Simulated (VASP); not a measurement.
# Settings for InP: surface energy

InP, slab, 8 atoms in the cell. R2SCAN; PAW potentials In_d, P (PBE set). VASP 6.6.1.

Wanted: surface energy, atoms not relaxed within 0.02 J/m²; face levels within 0.04 eV.

Crystal: InP, F-43m; Face: (1 1 0); Atomic planes: 4; Starting cell: bulk cell relaxed first with the same functional.

Face levels: vacuum level at each face, counted from the valence top.

The series start from vacuum (Å): 12; k spacing (1/Å): 0.35; Smearing SIGMA (eV): 0.05; Cutoff ENCUT (eV): 330; SCF threshold EDIFF (eV): 1e-6; PREC: Accurate; LREAL: .FALSE.; ALGO: Normal; atomic planes: 4. Each series keeps the choices made before it, and each single choice may use up half of a tolerance. Times cover all steps of a run.

## Vacuum (Å)

| Vacuum (Å) | Surface energy, atoms not relaxed (J/m²) | Face levels, largest deviation (eV) | Time (s) |
|---|---|---|---|
| 5 | 1.093 | 0.087 | 253 |
| 7 | 1.098 | 0.014 | 253 |
| 9 | 1.098 | 0.028 | 517 |
| 12 (reference) | 1.098 | 0.000 | 635 |
| 15 | no result | no result | 1112 |
| 20 | no result | no result | 1322 |

Chosen: 12; the next looser run is off by more than half of the tolerance, so convergence isn't shown beyond this value.

## k spacing (1/Å)

| k spacing (1/Å) | Surface energy, atoms not relaxed (J/m²) | Face levels, largest deviation (eV) |
|---|---|---|
| 0.8 | 1.088 | 0.112 |
| 0.6 | 1.099 | 0.050 |
| 0.45 | 1.099 | 0.014 |
| 0.35 | 1.098 | 0.005 |
| 0.25 | 1.097 | 0.001 |
| 0.2 (reference) | 1.097 | 0.000 |

Chosen: 0.45, the loosest value from which every tighter one stays within half of the tolerance.

A joint check of all choices isn't shown.

## The input

INCAR.step1:
```
SYSTEM = InP
PREC = Accurate
ENCUT = 330
EDIFF = 1E-6
ISMEAR = 0
SIGMA = 0.05
LREAL = .FALSE.
LASPH = .TRUE.
ALGO = Normal
NELM = 120
LWAVE = .FALSE.
LCHARG = .FALSE.
METAGGA = R2SCAN
LMIXTAU = .TRUE.
KPAR = 8
```

INCAR.step2, as INCAR.step1 but for:
```
- KPAR = 8
+ LVHAR = .TRUE.
+ LVACPOTAV = .TRUE.
+ LDIPOL = .TRUE.
+ IDIPOL = 3
+ DIPOL = 0.5 0.5 0.5
```

KPOINTS.step1:
```
Automatic mesh
0
Gamma
  4 3 26
  0 0 0
```

KPOINTS.step2:
```
Automatic mesh
0
Gamma
  4 3 1
  0 0 0
```

POSCAR.step1:
```
InP
1.0
    4.1728158343      0.0000000000      0.0000000000
    0.0000000000      5.9012527462      0.0000000000
    2.0864079172      2.9506263731      2.0864079172
In P
1 1
Direct
    0.0000000000      0.0000000000      0.0000000000
    0.5000000000      0.7500000000      0.0000000000
```

POSCAR.step2:
```
InP
1.0
    4.1728158343      0.0000000000      0.0000000000
    0.0000000000      5.9012527462      0.0000000000
    0.0000000000      0.0000000000     18.2592237503
In P
4 4
Direct
    0.2500000000      0.2500000000      0.3286010447
    0.7500000000      0.7500000000      0.4428670149
    0.2500000000      0.2500000000      0.5571329851
    0.7500000000      0.7500000000      0.6713989553
    0.7500000000      0.0000000000      0.3286010447
    0.2500000000      0.5000000000      0.4428670149
    0.7500000000      0.0000000000      0.5571329851
    0.2500000000      0.5000000000      0.6713989553
```

Commands (each step's output is kept before the next begins):
```
cat potpaw_PBE.64/In_d/POTCAR potpaw_PBE.64/P/POTCAR > POTCAR
cp INCAR.step1 INCAR
cp KPOINTS.step1 KPOINTS
cp POSCAR.step1 POSCAR
mpirun -np 8 vasp_std > vasp.out
rm WAVECAR CHG
cp INCAR.step2 INCAR
cp KPOINTS.step2 KPOINTS
cp POSCAR.step2 POSCAR
mpirun -np 8 vasp_std > vasp.out
```

Limits: The face is cut as in the bulk; no reconstruction is tried; the atoms keep their starting positions, so the number serves for convergence, not as the relaxed result; band edges are those on the mesh, and even and odd meshes hold different points.

The chosen input took VASP 6.6.1 435 s on 8 cores (Intel Xeon Platinum 8175M @ 2.50GHz (Skylake/Cascade Lake)), a shared host.

## An input that fails: LDIPOL without a direction

It runs to its end, but against the unchanged starting input it is off by 0.239 J/m² in the surface energy, atoms not relaxed, 0.001 eV in the face levels.

Changes against the starting input:
```
(step 2)
- IDIPOL = 3
```
